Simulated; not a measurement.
YCl:

```
Y Cl
1.0
     1.87615    1.08320    9.17500
    -1.87615    1.08320    9.17500
     0.00000   -2.16639    9.17500
Y Cl
2 2
Direct
  0.78317 0.78317 0.78317
  0.21683 0.21683 0.21683
  0.61170 0.61170 0.61170
  0.38830 0.38830 0.38830
```

```yaml
Program: an electronic-structure code
Task: single point
Functional: PBEsol
Potentials_or_basis: built-in PAW
Cutoff: "420 eV (not typed: the program's choice for these potentials)"
k_mesh: 8 × 8 × 8
Occupations: fermi-dirac, width 0.05 eV
Spin: no spin polarisation
```

On this cell: pressure -0.6 GPa; largest force 0.146 eV/Å; band gap on the k mesh none (metal or under the smearing width).

The same run follows on a disturbed copy (atoms moved at random, drawn with an rms of 0.05 Å):

```
Y Cl
1.0
     1.87615    1.08320    9.17500
    -1.87615    1.08320    9.17500
     0.00000   -2.16639    9.17500
Y Cl
2 2
Direct
  0.78234 0.79048 0.77464
  0.21594 0.20762 0.22601
  0.59925 0.61394 0.62591
  0.38084 0.40450 0.37857
```

What changes?

The energy (extrapolated to zero smearing) moves by +2.1 meV/atom; pressure -1.0 GPa; largest force 0.340 eV/Å; band gap on the k mesh none (metal or under the smearing width).

Forces in eV/Å, atoms in the order of the input:
```
Y   -0.032 -0.030 -0.051
Y   -0.079  0.024  0.330
Cl   0.060  0.019 -0.270
Cl   0.051 -0.012 -0.009
```

Stress tensor (GPa, compression positive):
```
-1.77  0.06 -0.04
 0.06 -1.41  0.18
-0.04  0.18  0.24
```

Caveats: the PAW data sets come from PBE, with cores solved anew for the run's functional, which leaves a small shift of forces and pressure.

Timing: of two timed runs behind this (PBEsol single point; inputs of 4 atoms), the shorter took 5.1 s of wall time and the longer 32 s, on one thread of Intel Xeon at 2.3 GHz. Launch command: `dft run input.yaml --threads 1 --pin off --max-ram 3584MiB --backend cpu --events-out ev --progress --plain --runs-dir out`. The hosts were shared, and the program was a development build.
